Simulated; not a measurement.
**MgAu under strain**

These are results of an electronic-structure code, DFT r2SCAN, scalar-relativistic, plane waves, PAW, not measurements. Settings: 500 eV cutoff, 16×16×16 k-mesh, Gaussian smearing of 0.10 eV, no spin polarisation.

The relaxed crystal:

```
Mg Au
1.0
     3.27154    0.00000    0.00000
     0.00000    3.27154    0.00000
     0.00000    0.00000    3.27154
Mg Au
1 1
Cartesian
  1.6358 1.6358 1.6358
  0.0000 0.0000 0.0000
```

Deformation: biaxial strain in the a-b plane, with the length and tilt of c and the atoms relaxed, all within the symmetry that the strain leaves. Energies are extrapolated to zero smearing. Stress is positive in compression, on the Cartesian axes of the cell above.

Spin–orbit coupling is left out, which can shift energies with elements as heavy as these.

| strain (%) | ΔE (meV/atom) | a (Å) | b (Å) | c (Å) | σxx (GPa) | σyy (GPa) | σzz (GPa) |
| --- | --- | --- | --- | --- | --- | --- | --- |
| -3.0 | 6.1 | 3.173 | 3.173 | 3.426 | 2.16 | 2.16 | 0.00 |
| -2.0 | 2.5 | 3.206 | 3.206 | 3.381 | 1.05 | 1.05 | 0.01 |
| -1.0 | 0.9 | 3.239 | 3.239 | 3.324 | 0.50 | 0.50 | 0.00 |
| +0.0 | 0.0 | 3.272 | 3.272 | 3.272 | -0.08 | -0.08 | -0.08 |
| +1.0 | 0.9 | 3.304 | 3.304 | 3.221 | -0.66 | -0.66 | -0.01 |
| +2.0 | 3.1 | 3.337 | 3.337 | 3.178 | -1.38 | -1.38 | 0.00 |
| +3.0 | 6.8 | 3.370 | 3.370 | 3.140 | -2.27 | -2.27 | 0.00 |

Cost: 7 runs of about 12 core-minutes in all, on Arm Neoverse V2 (shared hosts).